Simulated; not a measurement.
Input and command of a calculation (plane waves; scalar-relativistic PAW potentials unless the input names others):

```yaml
crystal:
  lattice:
    - [0.0, -2.2535006075, -2.2535006075]
    - [-2.2535006075, 0.0, -2.2535006075]
    - [2.2535006075, 2.2535006075, -4.507001215]
  atoms:
    - { symbol: Ga, position: [0.5407613767, 0.4796192596, 0.500000104] }
    - { symbol: Ga, position: [-0.0407613767, 0.0203807404, -1.04e-07] }
    - { symbol: "N", position: [0.3417075266, 0.3916462856, 0.8749999021] }
    - { symbol: "N", position: [0.9082924734, 0.8583537144, 0.3750000979] }
basis:
  ecutwfc: 420
kpoints:
  mp_grid: { grid: [12, 12, 10] }
hamiltonian:
  xc: pbe
scf:
  occupations: { method: gaussian, width: 0.05 }
  mixing: { algorithm: anderson, beta: 0.005, ndim: 1 }
  max_iter: 60
output:
  forces: true
  eigenvalues: true
  stress: true
```

```bash
dft run input.yaml --threads 2 --pin off --max-ram 5120MiB --backend cpu --events-out ev --progress --plain --runs-dir out
```

Abridged log:
```
Warning: crystal.symmetry: narrowed to the stabiliser of the k-point mesh — unitary ops 2 → 1; excluded 1 operation that carries a point of the 12×12×10 mesh (shift [0, 0, 0]) off the mesh (the run samples exactly the mesh kpoints.mp_grid names, as under crystal.symmetry.detect: false, and its converged state has the mesh's symmetry, not the crystal's; ε∞, the Born charges and the force constants of a linear response (`dielectric:` by the response, `phonons.method: dfpt`) are averaged over those of the crystal's operations that the state keeps within a tolerance, where `mesh_tensors`, `unavera ...
Basis set: ecut = 420 eV, 893 PW (Γ), exchange–correlation on 48×48×80 points (8 copies of the dense FFT grid, shifted against one another)
Bands: 22, of which v1, the nominal top of the filled ones, is band 18 counted from 1 (17 counted from 0)
Symmetry: 1 space group operations
k-points: 724 of 1440 (time reversal used)
SCF iter   1: F=—  HF=-8335.730427 eV  |F-HF|=—  |Δ(HF+E_count)|=         —  Δρ=7.44e-4  dr2=9.02e-5  ethr=1.77e-3  ⟨swp⟩=5.3  Hψ=64549  notcnv=0
SCF iter   2: F=—  HF=-8335.730776 eV  |F-HF|=—  |Δ(HF+E_count)|=   3.49e-4  Δρ=7.26e-4  dr2=8.91e-5  ethr=2.50e-7  ⟨swp⟩=3.0  Hψ=37042  notcnv=0
SCF iter   3: F=—  HF=-8335.730779 eV  |F-HF|=—  |Δ(HF+E_count)|=   2.74e-6  Δρ=7.23e-4  dr2=8.83e-5  ethr=2.48e-7  ⟨swp⟩=1.0  Hψ=15928  notcnv=0
SCF iter   4: F=—  HF=-8335.730782 eV  |F-HF|=—  |Δ(HF+E_count)|=   2.78e-6  Δρ=7.20e-4  dr2=8.74e-5  ethr=2.45e-7  ⟨swp⟩=1.0  Hψ=15928  notcnv=0
SCF iter   5: F=—  HF=-8335.730785 eV  |F-HF|=—  |Δ(HF+E_count)|=   2.76e-6  Δρ=7.16e-4  dr2=8.66e-5  ethr=2.43e-7  ⟨swp⟩=1.0  Hψ=15928  notcnv=0
SCF iter   6: F=—  HF=-8335.730787 eV  |F-HF|=—  |Δ(HF+E_count)|=   2.74e-6  Δρ=7.13e-4  dr2=8.58e-5  ethr=2.41e-7  ⟨swp⟩=1.0  Hψ=15928  notcnv=0
SCF iter   7: F=—  HF=-8335.730790 eV  |F-HF|=—  |Δ(HF+E_count)|=   2.72e-6  Δρ=7.10e-4  dr2=8.50e-5  ethr=2.38e-7  ⟨swp⟩=1.0  Hψ=15928  notcnv=0
SCF iter   8: F=—  HF=-8335.730793 eV  |F-HF|=—  |Δ(HF+E_count)|=   2.70e-6  Δρ=7.07e-4  dr2=8.42e-5  ethr=2.36e-7  ⟨swp⟩=1.0  Hψ=15928  notcnv=0
   ...
SCF iter  28: F=—  HF=-8335.730843 eV  |F-HF|=—  |Δ(HF+E_count)|=   2.31e-6  Δρ=6.46e-4  dr2=7.00e-5  ethr=1.96e-7  ⟨swp⟩=1.0  Hψ=15928  notcnv=0
SCF iter  29: F=—  HF=-8335.730845 eV  |F-HF|=—  |Δ(HF+E_count)|=   2.30e-6  Δρ=6.44e-4  dr2=6.94e-5  ethr=1.95e-7  ⟨swp⟩=1.0  Hψ=15928  notcnv=0
SCF iter  30: F=—  HF=-8335.730847 eV  |F-HF|=—  |Δ(HF+E_count)|=   2.28e-6  Δρ=6.41e-4  dr2=6.88e-5  ethr=1.93e-7  ⟨swp⟩=1.0  Hψ=15928  notcnv=0
SCF iter  31: F=—  HF=-8335.730850 eV  |F-HF|=—  |Δ(HF+E_count)|=   2.26e-6  Δρ=6.38e-4  dr2=6.82e-5  ethr=1.91e-7  ⟨swp⟩=1.0  Hψ=34752  notcnv=0
Mixer restart at iter 31: flushing history
iteration 31: the SCF's residuals had fallen too slowly under its mixing. It goes on by minimising its free energy, and can end on another state than longer mixing would; under `scf.algorithm: density_mixing` no SCF does so, but by `scf.convergence.dm_fallback`
SCF iter  32: F=—  HF=-8335.731125 eV  |F-HF|=—  |Δ(HF+E_count)|=   2.76e-4  Δρ=1.00e-4  dr2=3.88e-6  ethr=1.89e-7  ⟨swp⟩=2.0  Hψ=88994  notcnv=0
SCF iter  33: F=—  HF=-8335.731122 eV  |F-HF|=—  |Δ(HF+E_count)|=   3.68e-6  Δρ=6.24e-5  dr2=1.06e-6  ethr=1.08e-8  ⟨swp⟩=1.0  Hψ=48157  notcnv=0
SCF iter  34: F=-8335.731121 eV  HF=-8335.731121 eV  |F-HF|=2.82e-8  |Δ(HF+E_count)|=   4.79e-7  Δρ=8.63e-6  dr2=3.15e-8  ethr=2.78e-10  ⟨swp⟩=3.0  Hψ=60475  notcnv=0
SCF iter  35: F=-8335.731121 eV  HF=-8335.731121 eV  |F-HF|=2.82e-8  |Δ(HF+E_count)|=    0.00e0  Δρ=8.63e-6  dr2=3.14e-8  ethr=8.74e-11  ⟨swp⟩=2.0  Hψ=60541  notcnv=0
SCF 1 converged in 35 iterations: F = -8335.731121 eV  dr2 = 3.14e-8
SCF converged after 35 iterations
Free energy (F): -8335.731121 eV
Harris-Foulkes:  -8335.731121 eV  (|F-HF|=2.82e-8)
Internal energy: -8335.731121 eV  (E = F + TS)
E sigma→0 (E₀):  -8335.731121 eV
Fermi energy:    10.504984 eV
--- Forces (eV/Å), atoms counted from 1 ---
  atom   1  Ga    -0.16495953     0.44848803     0.16495478
  atom   2  Ga     0.25795597    -0.37987135    -0.25795297
  atom   3  N     -0.00858626    -0.10644908     0.00859526
  atom   4  N     -0.08442997     0.03783391     0.08442272
--- Stress (GPa, compression-positive) ---
        5.010936      -0.116141       0.094199
       -0.116141       4.082292       0.116171
        0.094199       0.116171       5.010724
  P = ⅓ Tr σ = 4.7013 GPa (47.013 kbar)
```

One setting here is unusual or wrong in general: mixing far too weak (scf.mixing: not typed → {"algorithm": "anderson", "beta": 0.005, "ndim": 1}). For this cell it did little harm to the result: the run converged in 35 SCF iterations (reference: 6) with an energy at zero smearing within 0.01 meV/atom of the reference's, pressure 4.70 GPa, largest force 0.527 eV/Å, gap on the mesh 1.66 eV. The program drops the symmetry operations that the mesh breaks, which leaves more k-points to solve, 724 here. A reference run from the same start on usual settings converged with pressure 4.70 GPa, largest force 0.527 eV/Å, gap on the mesh 1.66 eV.

It took 65 s on 2 threads of Intel(R) Xeon(R) 6975P-C (Granite Rapids), on a shared host, peak memory 1.9 GiB.